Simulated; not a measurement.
## HgTe: what symmetry allows forces and stress to be

```yaml
crystal:
  lattice:
    - [0.00000, 3.04336, 3.09441]
    - [3.02647, 0.02668, 3.06773]
    - [3.02647, 3.01668, 0.02668]
  atoms:
    - { symbol: Hg, position: [0.02193, 0.00686, 0.99314] }
    - { symbol: Te, position: [0.47807, 0.49314, 0.50686] }
```

Method: DFT PBEsol, scalar-relativistic, plane waves, PAW.

Plane waves to 420 eV, a k mesh through Γ of 10×10×10 on the computed 2-atom cell and Gaussian smearing (0.10 eV); no spin polarisation.

This distorted cell has space group Cm, with 2 operations.

Question: Without a calculation: in which directions can each atom feel a force?

Answer: A force must be left unchanged by every operation that keeps its atom in place, so it lies in the space that those operations leave fixed. Atoms that the group maps onto each other feel forces of one size.
| atom | site symmetry | operations at the site | equivalent to atom | allowed force (Cartesian) |
| --- | --- | --- | --- | --- |
| Hg1 | m | 2 | 1 | in the plane normal to (1.00, 0.00, 0.00) |
| Te2 | m | 2 | 2 | in the plane normal to (1.00, 0.00, 0.00) |

That leaves 4 independent force components of 6, tied by 2 conditions that the forces sum to zero, so 2 remain. A relaxation in this cell that keeps the symmetry moves the atoms in these directions alone.

Question: And the stress tensor?

Answer: It must be invariant under the point group, which leaves 4 independent components: xz, xy vanish.

Question: Do the computed values obey this?

Answer: Yes. Forces (eV/Å):
```
Hg1  0.000 -0.199 -0.307
Te2  0.000  0.199  0.307
```

Stress (GPa, compression positive, xx yy zz yz xz xy): -1.79 -1.04 -0.89 -0.47 0.00 0.00. The program imposes the same operations on density, forces and stress, so this confirms the analysis and is no independent test of the calculation.

Spin–orbit coupling is left out, which can shift energies with elements as heavy as these.

This rock-salt form isn't the usual stable structure of the compound.

Time and hardware: the PBEsol single point behind this (2 atoms in its input) took 50 s on one thread (processor not recorded). Command: `dft run input.yaml --threads 1 --pin off --max-ram 1331MiB --backend cpu --events-out ev --progress --plain --runs-dir out`. The program was a development build.
